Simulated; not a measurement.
Input deck for the program, then the block of the output on the nuclei.

The start is a computed structure from the Materials Project (it need not be an observed phase).

```yaml
crystal:
  lattice:
    - [5.7421280225, 0.0, 0.0]
    - [-2.8710640113, 4.9728287393, 0.0]
    - [0.0, 0.0, 6.81586195]
  atoms:
    - { symbol: K, position: [0.6666666667, 0.3333333333, 0.75] }
    - { symbol: K, position: [0.3333333333, 0.6666666667, 0.25] }
    - { symbol: K, position: [0.0, 0.0, 0.5] }
    - { symbol: K, position: [0.0, 0.0, 0.0] }
    - { symbol: C, position: [0.3333333333, 0.6666666667, 0.75] }
    - { symbol: C, position: [0.6666666667, 0.3333333333, 0.25] }
    - { symbol: O, position: [0.59379464, 0.79689732, 0.75] }
    - { symbol: O, position: [0.40620536, 0.20310268, 0.25] }
    - { symbol: O, position: [0.79689732, 0.59379464, 0.25] }
    - { symbol: O, position: [0.20310268, 0.79689732, 0.75] }
    - { symbol: O, position: [0.20310268, 0.40620536, 0.75] }
    - { symbol: O, position: [0.79689732, 0.20310268, 0.25] }
kpoints:
  mp_grid: { grid: [4, 4, 3] }
scf:
  occupations: { method: fermi_dirac, width: 0.02 }
hamiltonian:
  xc: pbe
  pseudopotentials: { kind: paw }
output:
  forces: true
  stress: true
  populations: true
  efg:
    quadrupole_moments_barn: { K: 0.0603, O: -0.02558 }
    contact_densities: true
relax:
  f_tol: 0.02
  max_steps: 60
```

```sh
dft run input.yaml --threads 1 --pin off --max-ram 3072MiB --backend cpu --events-out ev --progress --plain --runs-dir out
```

The run relaxes the ions first, and the block belongs to the relaxed positions.

Of the output, the block on the nuclei alone is shown; the set-up, the SCF iterations, energies, forces and stress are cut. One atom of each set with nearly equal values is shown.

```
--- PAW observables at the nuclei: V_zz in 10²¹ V/m², potentials from the cell's mean, atoms counted from 1 ---
  atom   1  K  V_zz =    +4.329804   η = 0.0000   by run symmetry: allowed   C_q = +6.3131 MHz
            electrostatic potential = -2063.707034 V   contact ρ = 34766.720172 e/Å³
  atom   3  K  V_zz =    -0.493075   η = 0.0000   by run symmetry: allowed   C_q = -0.7189 MHz
            electrostatic potential = -2064.554502 V   contact ρ = 34767.073298 e/Å³
  atom   5  C  V_zz =    +2.622487   η = 0.0000   by run symmetry: allowed
            electrostatic potential = -408.241791 V   contact ρ = 867.237857 e/Å³
  atom   7  O  V_zz =   -11.644846   η = 0.9906   by run symmetry: allowed   C_q = +7.2026 MHz
            electrostatic potential = -619.488021 V   contact ρ = 2156.584157 e/Å³
```

The relaxation (3 steps) took 13 s of wall time (13 s of CPU time) and 0.46 GiB at its peak, on 1 thread of Arm Neoverse V1 (aarch64; 8 cores open to the job, memory cap 3.0 GiB, no GPU), a shared host with a load of 0.3 a core.
